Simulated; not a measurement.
**Ta2N: what changed settings do**

All trials start from this input:

```yaml
crystal:
  lattice:
    - [3.112861506, 0.0, 0.0]
    - [-1.556430753, 2.6958171426, 0.0]
    - [0.0, 0.0, 4.869841]
  atoms:
    - { symbol: Ta, position: [0.66666667, 0.33333333, 0.745289] }
    - { symbol: Ta, position: [0.33333333, 0.66666667, 0.254711] }
    - { symbol: "N", position: [0.0, 0.0, 0.0] }
basis:
  ecutwfc: 420
kpoints:
  mp_grid: { grid: [6, 6, 4] }
hamiltonian:
  xc: pbe
scf:
  occupations: { method: gaussian, width: 0.1 }
output:
  forces: true
  stress: true
  eigenvalues: true
```

Command:

```bash
dft run input.yaml --threads 1 --pin off --max-ram 1331MiB --backend cpu --events-out ev --progress --plain --runs-dir out
```

The run converges in 6 SCF iterations on 24 irreducible k-points: pressure -1.19 GPa, largest force 0.278 eV/Å, no gap.

The inputs are trials, many of them unsound on purpose. Their numbers show the effect of the settings and aren't properties of the material. Each trial's input is given as a difference from the reference's; energies are extrapolated to zero smearing where there is one, and pressure is positive in compression. Charged cells sit in a uniform background, and their pressures hang on that convention.

Trial 1:

```diff
 scf:
-  occupations: { method: gaussian, width: 0.1 }
+  occupations: { method: gaussian, width: 0.17 }
```

The run converges in 6 SCF iterations on 24 irreducible k-points: energy 0.06 meV per atom above the reference, pressure -1.17 GPa, largest force 0.259 eV/Å, no gap.

Trial 2:

```diff
 kpoints:
-  mp_grid: { grid: [6, 6, 4] }
+  mp_grid: { grid: [3, 3, 2] }
```

The run converges in 6 SCF iterations on 6 irreducible k-points: energy 159 meV per atom above the reference, pressure 1.91 GPa, largest force 1.651 eV/Å, no gap.

Trial 3:

```diff
 crystal:
   atoms:
-    - { symbol: Ta, position: [0.66666667, 0.33333333, 0.745289] }
-    - { symbol: Ta, position: [0.33333333, 0.66666667, 0.254711] }
+    - { symbol: Ta, position: [0.6666666667, 0.3333333333, 0.745289], spin: 5.0 }
+    - { symbol: Ta, position: [0.3333333333, 0.6666666667, 0.254711], spin: 5.0 }
 kpoints:
-  mp_grid: { grid: [6, 6, 4] }
+  mp_grid: { grid: [7, 3, 1] }
 hamiltonian:
-  xc: pbe
+  xc: pw92
+  hubbard: { sites: [{ species: Ta, l: d, u: 3.1, j: 0.33 }] }
 scf:
-  occupations: { method: gaussian, width: 0.1 }
+  occupations: { method: tetrahedron }
+  lower_state_search: "off"
+  mixing: { beta: 0.093, ndim: 4, globalisation: backtrack }
+  initial_density: { chi_scale: 0, normalization: atom }
+  max_iter: 100
 output:
+  populations: true
+magnetization:
+  spin_polarized: false
```

The program refuses the input:

```text
Error: inconsistent input (magnetization.spin_polarized): false but per-atom `spin:`, `per_species`, `initial_magnetization`, `magnetic_field`, or `spin_locking` is set
```

Next try, with these keys changed back:

```diff
 crystal:
   atoms:
-    - { symbol: Ta, position: [0.6666666667, 0.3333333333, 0.745289], spin: 5.0 }
-    - { symbol: Ta, position: [0.3333333333, 0.6666666667, 0.254711], spin: 5.0 }
+    - { symbol: Ta, position: [0.6666666667, 0.3333333333, 0.745289] }
+    - { symbol: Ta, position: [0.3333333333, 0.6666666667, 0.254711] }
 scf:
-  lower_state_search: "off"
 output:
-  populations: true
-magnetization:
-  spin_polarized: false
```

The run converges in 15 SCF iterations on 11 irreducible k-points: pressure -13.53 GPa, largest force 1.246 eV/Å, no gap. It warns that the printed bands weren't solved further after the SCF; that the count of filled bands differs between k-points; that the mesh lowers the symmetry; that forces and stress under tetrahedra may miss the energy's slope. Under a U the state reached may not be the lowest.

Trial 4 (origin moved):

```diff
 crystal:
   atoms:
-    - { symbol: Ta, position: [0.66666667, 0.33333333, 0.745289] }
-    - { symbol: Ta, position: [0.33333333, 0.66666667, 0.254711] }
-    - { symbol: "N", position: [0.0, 0.0, 0.0] }
+    - { symbol: Ta, position: [0.8026666667, 1.0523333333, 0.811289] }
+    - { symbol: Ta, position: [0.4693333333, 1.3856666667, 0.320711] }
+    - { symbol: "N", position: [0.136, 0.719, 0.066] }
 scf:
-  occupations: { method: gaussian, width: 0.1 }
+  occupations: { method: fermi_dirac, width: 0.16 }
+  algorithm: density_mixing
+  max_iter: 54
 output:
+  dos: { projected: true }
```

The run converges in 6 SCF iterations on 24 irreducible k-points: energy 0.17 meV per atom above the reference, pressure -0.95 GPa, largest force 0.169 eV/Å, no gap.

Trial 5:

```diff
 hamiltonian:
-  xc: pbe
+  xc: pbesol
 scf:
-  occupations: { method: gaussian, width: 0.1 }
+  occupations: { method: gaussian }
```

The run converges in 7 SCF iterations on 24 irreducible k-points: pressure -9.05 GPa, largest force 0.550 eV/Å, no gap.

Trial 6:

```diff
+total_charge: -1
-basis:
-  ecutwfc: 420
+basis: {}
 scf:
+  max_iter: 100
```

The run converges in 7 SCF iterations on 24 irreducible k-points: pressure -21.01 GPa (with the neutralising background of the charged cell), largest force 0.452 eV/Å, no gap.

Timing: 7 of the runs behind this (inputs of 3 atoms) took 1.4 to 4.9 s of wall time each (median 2.9 s), on one thread (processor not recorded). Of these: PBE single point (5 runs), 1.4 to 3.3 s each; PBEsol single point, 2.9 s. The times give a sense of scale, and aren't a controlled comparison. The program was a development build.
